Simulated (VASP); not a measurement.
AgAu under changes of volume

One of the cells (16.332 Å³/atom); the others are scaled copies at fixed shape and fractional positions:

```
Au Ag
1.0
     1.42811    0.82452    4.62334
    -1.42811    0.82452    4.62334
     0.00000   -1.64904    4.62334
Au Ag
1 1
Direct
  0.50000 0.50000 0.50000
  0.00000 0.00000 0.00000
```

The cell comes from a database or a generator and needn't be the stable form of this composition.

- Program: VASP 6.6.1
- Functional: LDA
- Potentials or basis: VASP PAW LDA potentials, release 64 (Au, Ag)
- Cutoff: 520 eV
- k mesh: 10 × 10 × 10
- Occupations: fermi-dirac, width 0.05 eV
- Spin: no spin polarisation

```csv
volume (Å³/atom),energy over the lowest point (meV/atom),pressure (GPa)
15.679,15.01,7.5
16.005,3.69,3.5
16.332,0.00,0.0
16.659,2.98,-3.1
16.985,?,?
```

Task: What does the run at 16.985 Å³/atom give?

Result: Energy over the lowest point 11.81 meV/atom; pressure -5.8 GPa.

Worked out: A Birch-Murnaghan fit of order 2 (a polynomial in V^(-2/3)) to the other rows has its minimum at 16.34 Å³/atom with B0 = V·E''(V) = 166 GPa at fixed shape and positions, which overstates the stiffness. It gives 12.16 meV/atom at 16.985 Å³/atom, against the run's 11.81, and -dE/dV = -5.9 GPa, against -5.8.

Energies are extrapolated to zero smearing.

Cost: 5 timed runs behind this (LDA equation of state; inputs of 2 atoms) needed 79 s to 1.9 min of wall time each (median 1.8 min), on one MPI rank of Intel Xeon Platinum 8488C (Sapphire Rapids). Launch command: `mpirun -np 1 vasp_std > vasp.out`. The hosts were shared with other jobs, which can slow a run.
